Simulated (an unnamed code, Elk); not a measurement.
SrHg: Kohn–Sham core eigenvalues

```
Sr Hg
1.0
     3.95500    0.00000    0.00000
     0.00000    3.95500    0.00000
     0.00000    0.00000    3.95500
Sr Hg
1 1
Direct
  0.50000 0.50000 0.50000
  0.00000 0.00000 0.00000
```

Atoms are numbered in the order listed.

The cell is COD entry 1523313, as deposited and not checked against the literature; nothing was relaxed.

These are results of Elk 11.2.3 with local patches, DFT, PBE, all-electron APW+lo, Dirac cores, scalar-relativistic bands, not measurements.

Sampling and basis: a Γ-centred 8×8×8 k mesh, Fermi–Dirac smearing of 0.0272 eV, R·Kmax = 8 on the mean sphere radius, lmax = 10, no spin polarisation; local orbitals for empty d or f shells were added to the species files; the unnamed code's LAPW agrees with Elk's plain run of this crystal in finding no gap (where the two part, Elk's levels and gaps are left out).

Levels are Kohn–Sham eigenvalues in eV below the Fermi level. Cores are solved by the Dirac equation on point nuclei, without Breit or QED terms; the bands are scalar-relativistic. These are initial-state values: measured binding energies are usually larger (except deep s levels of the heaviest atoms), while splittings and shifts carry over better.

Sr1 (sphere radius 2.60 bohr, 35.97 e inside): 1s 15926.0, 2s 2151.6, 2p1/2 1957.61, 2p3/2 1889.19, 3s 328.43, 3p1/2 257.97, 3p3/2 247.48, 3d3/2 123.85, 3d5/2 122.02
Hg2 (sphere radius 2.80 bohr, 78.96 e inside): 1s 83047.2, 2s 14704.6, 2p1/2 14105.6, 2p3/2 12157.4, 3s 3487.4, 3p1/2 3218.2, 3p3/2 2786.6, 3d3/2 2342.1, 3d5/2 2249.7, 4s 765.00, 4p1/2 649.66, 4p3/2 545.45, 4d3/2 357.27, 4d5/2 337.84, 4f5/2 95.68, 4f7/2 91.49, 5s 115.34

(1) What are the spin–orbit splittings of the core shells of Sr1?

## Answers

(1) 2p 68.4 eV, 3p 10.5 eV, 3d 1.8 eV.

Wall time of the runs with 2 atoms in the input: unnamed code, 11 s on one thread (processor not recorded). Some hosts were shared, so the times are rough. The unnamed code was a development build.
